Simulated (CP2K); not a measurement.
The system is Ge2Mo.

```
CELL_PARAMETERS angstrom
4.71869 0.00000 0.00000
2.38252 4.07304 0.00000
-3.55060 -2.03652 2.34773
ATOMIC_POSITIONS crystal
Mo 0.00000 0.00000 0.00000
Ge 0.33833 0.33833 0.00000
Ge 0.66167 0.66167 0.00000
```

The cell comes from a database or a generator and needn't be the stable form of this composition.

Base run:

| Item | Value |
| --- | --- |
| Program | CP2K 2026.2 |
| Functional | SCAN |
| Potentials or basis | POTENTIAL_UZH Mo GTH-SCAN-q14, Ge GTH-SCAN-q4; TZVP-MOLOPT-SCAN-GTH basis |
| Density cutoff | 9184 eV |
| k mesh | 11 × 11 × 11 |
| Occupations | fermi-dirac, width 0.05 eV |
| Spin | no spin polarisation |

Its results: band gap on the k mesh none (metal or under the smearing width); pressure -5.2 GPa; largest force 0.134 eV/Å.

The run is repeated on the same cell with these changes: functional from SCAN to TASK; occupations from fermi-dirac, width 0.05 eV to fermi-dirac, width 0.1 eV. What comes out?

Band gap on the k mesh none (metal or under the smearing width); pressure -3.5 GPa; largest force 0.076 eV/Å.

Caveats: the basis of atomic orbitals isn't converged, which shifts pressures, moduli and gaps; the potentials were made for another functional, which shifts forces and pressure (some runs).

Wall-clock times with 3 atoms in the input: SCAN band structure, 4.1 min; TASK band structure, 4.6 min. They ran on one thread of Arm Neoverse V1. Launch command: `OMP_NUM_THREADS=1 cp2k.psmp -i ge2mo_bands.inp -o ge2mo_bands.out`. Each time covers all that its run computed. The hosts were shared, so the times are rough.
